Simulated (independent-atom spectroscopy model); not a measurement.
**ZrSi: microprobe k-ratios**

Material: ZrSi, density 5.664 g/cm³ (from a cell in the Crystallography Open Database). k-ratios are calculated against notional pure-element standards by Monte Carlo with 8000 tracks; absorption is included, secondary fluorescence is not, and H to Be give no line.

Beam 5 keV at normal incidence, take-off angle 40°.

```
 line  mass share (%)  k-ratio  k / mass fraction  escaping fraction  mean depth (nm)
Zr Lα            76.5    0.693               0.91               0.96               40
Si Kα            23.5    0.288               1.22               0.96               43
```

Run: 0.15 s of CPU time on 1 thread of Intel(R) Xeon(R) Processor @ 2.60GHz (shared host), peak memory 0.87 GiB. The time includes the standards where they had not yet been cached.
